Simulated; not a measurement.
# One structure, 3 elements: ZnF2, CdF2, HgF2

Plane-wave DFT with scalar-relativistic PAW potentials, cutoff 420 eV, Γ-centred meshes chosen by cell and gap, Gaussian smearing with energies taken to zero width. Every cell was relaxed (cell and atoms) in a run of its own, within the symmetry of its start. Functional: PBE.

All members share space group Fm-3m and the same sites; only the element on one set of sites changes (Zn, Cd, Hg). Members needn't be the stable form of their composition. Energies over the elements, where given, are against the elements' standard states in the same functional (H₂, N₂, O₂ and halogens uncorrected, Hg as a solid). The first member:

Space group Fm-3m (No. 225). a = 5.078 Å, b = 5.078 Å, c = 5.078 Å, α = 90.00°, β = 90.00°, γ = 90.00°
| atom | site | symmetry | x | y | z |
| --- | --- | --- | --- | --- | --- |
| Zn | 4a | m-3m | 0.0000 | 0.0000 | 0.0000 |
| F | 8c | -43m | 0.2500 | 0.2500 | 0.7500 |

Problem. How do size, gap and binding change down the group?

Solution.
| compound | V (Å³/atom) | a (Å) | gap on mesh (eV) | energy over elements (eV/atom) |
| --- | --- | --- | --- | --- |
| ZnF2 | 10.91 | 5.078 | 3.30 | -2.150 |
| CdF2 | 13.72 | 5.481 | 2.92 | -2.177 |
| HgF2 | 14.98 | 5.644 | 0.93 | -1.395 |

Over the series the volume grows at each step down the group; the gap narrows; binding against the elements is strongest for Cd.

Spin-orbit coupling is left out, which matters for the bands of heavy elements.

Run times: 7 timed runs behind this took 3.8 to 12 s of wall time each (median 7.4 s), on 1 to 4 threads of Arm Neoverse V1 or Intel Xeon at 2.5 GHz (Skylake/Cascade Lake), where recorded. Some hosts were shared, and the program was a development build.
